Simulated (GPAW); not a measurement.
Runs of GPAW 26.7.0 on Sc. It takes space group P6_3/mmc (No. 194, hexagonal). Conventional cell: a = 3.309 Å, b = 3.309 Å, c = 5.273 Å, α = 90.00°, β = 90.00°, γ = 120.00°. Sc (site symmetry -6m2) has 12 Sc at 3.26 to 3.31 Å as nearest neighbours. 

```csv
task,level,potentials or basis,U,cell,k mesh,smearing,band path,band points,optimizer,fmax,max steps,gap on the mesh (eV),pressure (GPa),relaxed volume (Å³/atom)
single point,PBEsol,"PAW data sets generated in the run's folder for this functional, pw",-,as given,9 × 9 × 5,gaussian 0.02 eV,-,-,-,-,-,none,-2.8,-
band structure,PBEsol+U,"PAW data sets generated in the run's folder for this functional, pw",Sc d U = 4.3 eV,as given,9 × 9 × 5,fermi-dirac 0.05 eV,"GMKGALHA,LM,KH",100,-,-,-,-,3.9,-
relaxation of cell and atoms,r2SCAN,"GPAW PAW data sets (gpaw-data 1.2.1), pw",-,relaxed,7 × 7 × 4,fermi-dirac 0.05 eV,-,-,BFGS,0.02 eV/Å,40,none,0.0,24.89
relaxation of cell and atoms,PBEsol+D3(BJ),"PAW data sets generated in the run's folder for this functional, pw",-,relaxed,7 × 7 × 4,fermi-dirac 0.05 eV,-,-,BFGS,0.02 eV/Å,40,none,0.0,22.46
band structure,SCAN,"GPAW PAW data sets (gpaw-data 1.2.1), pw",-,as given,7 × 7 × 4,fermi-dirac 0.05 eV,"GMKGALHA,LM,KH",100,-,-,-,-,-0.4,-
band structure,WC,"PAW data sets generated in the run's folder for this functional, pw",-,as given,7 × 7 × 4,fermi-dirac 0.05 eV,"GMKGALHA,LM,KH",60,-,-,-,-,(a),-
relaxation of cell and atoms,SCAN+D3(BJ),"GPAW PAW data sets (gpaw-data 1.2.1), pw",-,relaxed to 5 GPa,7 × 7 × 4,fermi-dirac 0.05 eV,-,-,FIRE,0.01 eV/Å,100,none,5.0,-
relaxation of cell and atoms,AM05+D4,"PAW data sets generated in the run's folder for this functional, pw",-,relaxed to 5 GPa,7 × 7 × 4,fermi-dirac 0.05 eV,-,-,BFGS,0.05 eV/Å,100,none,4.9,-
relaxation of cell and atoms,LDA,"the program's PAW data sets (release 1.2.1) made for this functional, pw",-,relaxed,7 × 7 × 4,fermi-dirac 0.05 eV,-,-,BFGS,0.02 eV/Å,40,none,-0.1,(b)
single point,RPBE,"the program's PAW data sets (release 1.2.1) made for this functional, pw",-,as given,9 × 9 × 5,gaussian 0.05 eV,-,-,-,-,-,none,(c),-
```

Alike in all rows: no spin polarisation; cutoff (eV) 600.

Task: Estimate the missing entries.

Result: (a) -3.0; (b) 22.56; (c) 1.2.

Caveats: the real-space grid changes only in steps as the cell moves (some runs); the PAW data sets were made with another functional, which shifts forces and pressure a little (some runs); pairwise dispersion overbinds metals, which lowers pressure and volume (some runs); U without spin polarisation on a metal has little footing (some runs); the U is typed as a test and isn't derived for this compound (some runs); the volume moved by -10 % from the deposited cell, more than functionals usually miss (some runs).

A gap of «none» marks a metal or a gap under the smearing width.

Runs at the PBE level aren't shown here.

Run times: 10 timed runs behind this (inputs of 2 atoms) took 45 s to 30 min of wall time each (median 1.8 min), on one thread of various Arm Neoverse processors. Among them: RPBE single point, 45 s; WC band structure, 50 s; PBEsol+D3(BJ) cell relaxation, 95 s; LDA cell relaxation, 2 min; SCAN band structure, 2.9 min; SCAN+D3(BJ) cell relaxation, 30 min. Each time covers all that its run computed. The hosts were shared with other jobs.
